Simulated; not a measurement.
## WO3 (Pm-3m) under strain

WO3 (Pm-3m) from a database of computed structures, relaxed with r2SCAN in a PAW code. Space group Pm-3m (No. 221), cubic; a = 3.796 Å in the conventional setting, 13.68 Å³ an atom. Around W lie 6 O at 1.90 Å; around O lie 2 W at 1.90 Å.

The axes x, y and z are those of this cell:
```xyz
4
Lattice="3.7964 0.0000 0.0000 0.0000 3.7964 0.0000 0.0000 0.0000 3.7964" Properties=species:S:1:pos:R:3 pbc="T T T"
W     0.0000    0.0000    0.0000
O     0.0000    0.0000    1.8982
O     0.0000    1.8982    0.0000
O     1.8982    0.0000    0.0000
```

Unstrained: The PBE gap is indirect, 0.653 eV (R to Γ), below the direct gap of 1.689 eV at Γ. With r2SCAN the valence top lies at R and the conduction bottom at Γ, 0.934 eV higher; the smallest vertical gap, at Γ, is 2.022 eV. With HSE06 the valence top lies at R and the conduction bottom at Γ, 1.678 eV higher; the smallest vertical gap, at Γ, is 2.783 eV. Meshes: PBE 6×6×6, r2SCAN 6×6×6, HSE06 4×4×4. Strains are changes of length per length. After each strain the atoms were relaxed again with r2SCAN within the symmetry that the strain leaves, so tilts or polar shifts that break it weren't tested; points keep the names that they have in the unstrained zone. Calculated for a static, non-magnetic cell.

Changes of the least gap in eV (an overlap counts as a negative gap):
```
                                                       strain  volume change (%)  space group     PBE  r2SCAN   HSE06  energy rise, r2SCAN (meV/atom)
epitaxial -3.45 % in the xy plane, free normal strain +0.56 %               -6.3       P4/mmm  +0.005  +0.022  +0.033                            81.3
                                      uniaxial -1.2 % along y               -1.2       P4/mmm  -0.018  -0.017  -0.018                             4.3
                                     uniaxial -3.59 % along z               -3.6       P4/mmm  -0.055  -0.052  -0.057                            41.6
                            isotropic -2.06 % on every length               -6.1        Pm-3m  +0.085  +0.107  +0.132                            44.8
```

Epitaxial -3.45 % in the xy plane, free normal strain +0.56 %. HSE06: the gap goes from 1.678 to 1.711 eV (+0.033 eV). Stress change with r2SCAN, compression positive: xx +30.21, yy +30.21, zz +0.01 GPa.

Uniaxial -1.2 % along y, other directions held. HSE06: the gap goes from 1.678 to 1.660 eV (-0.018 eV). Stress change with r2SCAN, compression positive: xx +0.62, yy +8.53, zz +0.62 GPa.

Uniaxial -3.59 % along z, other directions held. HSE06: the gap goes from 1.678 to 1.621 eV (-0.057 eV). Stress change with r2SCAN, compression positive: xx +1.97, yy +1.97, zz +28.92 GPa.

Isotropic -2.06 % on every length. HSE06: the gap goes from 1.678 to 1.810 eV (+0.132 eV). Stress change with r2SCAN, compression positive: xx +18.36, yy +18.36, zz +18.36 GPa. For HSE06, dE_g/d ln V = -2.1 eV over this step.

No spin-orbit coupling is included; it can move band edges with weight on the heavy atoms by tenths of an eV.

The meshes of the hybrids are coarse, so their gaps aren't converged to the digits shown.

Wall-clock times with 4 atoms in the input: PBE single point (5 runs), 0.72 to 1.1 s each; r2SCAN single point (5 runs), 1.5 to 2.5 s each; HSE06 single point (5 runs), 13 to 18 s each. They ran on 4 threads of Intel Xeon Platinum 8259CL (Skylake/Cascade Lake). Launch command: `dft run input.yaml --threads 4 --pin off --max-ram 4608MiB --backend cpu --events-out ev --progress --plain --runs-dir out`. The times give a sense of scale, and aren't a controlled comparison. The hosts were shared with other jobs. The program was a development build.
